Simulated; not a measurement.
## LiAlPO4F: Al-27 nuclear quadrupole resonance

Cell: a Materials Project structure (computed, not necessarily an observed phase), atoms as given.

```cif
data_LiAlPO4F
_symmetry_space_group_name_H-M 'P-1'
_symmetry_Int_Tables_number 2
_cell_length_a 5.1281
_cell_length_b 5.1931
_cell_length_c 6.9817
_cell_angle_alpha 107.489
_cell_angle_beta 108.187
_cell_angle_gamma 97.979
loop_
_atom_site_label
_atom_site_type_symbol
_atom_site_symmetry_multiplicity
_atom_site_Wyckoff_symbol
_atom_site_fract_x
_atom_site_fract_y
_atom_site_fract_z
Li Li 2 i 0.2680 0.6203 0.2368
Al3 Al 1 b 0.0000 0.0000 0.5000
Al4 Al 1 a 0.0000 0.0000 0.0000
P P 2 i 0.3256 0.6438 0.7534
O7 O 2 i 0.1289 0.6827 0.8859
O8 O 2 i 0.2475 0.7817 0.5829
O9 O 2 i 0.3008 0.3280 0.6471
O10 O 2 i 0.6419 0.7605 0.9025
F F 2 i 0.0970 0.9343 0.2572
```

One atom of each set is listed.

The numbers come from a DFT calculation (PBE, plane waves and PAW, scalar-relativistic, 420 eV cutoff, Γ-centred 5×4×4 k-points, Fermi–Dirac smearing 0.02 eV).

Al-27: I = 5/2, Q = 146.6 mb (year-2017 value). Static lattice, zero field.

(1) At which frequencies do the Al-27 NQR lines lie?

Answers

(1) For I = 5/2 and η = 0 the lines are 3|C_Q|/20 and twice that; η pulls their ratio below 2.

| site | atoms | V_zz (10²¹ V/m²) | C_Q (MHz) | η | line frequencies (MHz) |
| --- | --- | --- | --- | --- | --- |
| Al3 | 1 | 2.05 | 7.26 | 0.46 | 1.32, 2.10 |
| Al4 | 1 | 1.84 | 6.53 | 0.32 | 1.08, 1.92 |

The run behind this (16 atoms in its input) took 34 s of wall time on one thread of Arm Neoverse V2. Command: `dft run input.yaml --threads 1 --pin off --max-ram 2560MiB --backend cpu --events-out ev --progress --plain --runs-dir out`. The host was shared, and the program was a development build.
